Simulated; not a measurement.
CdO2:

```
Cd O
1.0
     3.47623    0.00000    0.00000
    -1.73811    3.01050    0.00000
     0.00000    0.00000    4.14808
Cd O
1 2
Direct
  0.00000 0.00000 0.00000
  0.33333 0.66667 0.24422
  0.66667 0.33333 0.75578
```

The cell comes from a database or a generator and needn't be the stable form of this composition.

Program: an electronic-structure code. Alike in all runs: potentials or basis built-in PAW; cell as given; cutoff (eV) 420.

Order these runs on this cell by their pressure, lowest first.
A. level PBEsol; spin SOC, no magnetisation; k mesh 7 × 7 × 5; smearing fermi-dirac 0.05 eV; points for each segment of the path 14
B. level LDA; spin SOC, no magnetisation; k mesh 7 × 7 × 5; smearing fermi-dirac 0.05 eV; points for each segment of the path 14
C. level RPBE; spin off; k mesh 9 × 9 × 7; smearing fermi-dirac 0.05 eV; points for each segment of the path 14
D. level PBE; spin off; k mesh 9 × 9 × 7; smearing gaussian 0.03 eV

B (-15.0 GPa), A (-10.6 GPa), D (-5.5 GPa), C (-1.5 GPa).

Caveats: the PAW data sets come from PBE, with cores solved anew for the run's functional, which leaves a small shift of forces and pressure (some runs).

Time and hardware: 4 timed runs behind this (inputs of 3 atoms) took 2.5 to 34 s of wall time each, on 2 threads of Arm Neoverse V1. Of these: PBE single point, 2.5 s; PBEsol band structure with spin-orbit coupling, 34 s. Each time covers all that its run computed. The hosts were shared with other jobs. The program was a development build.
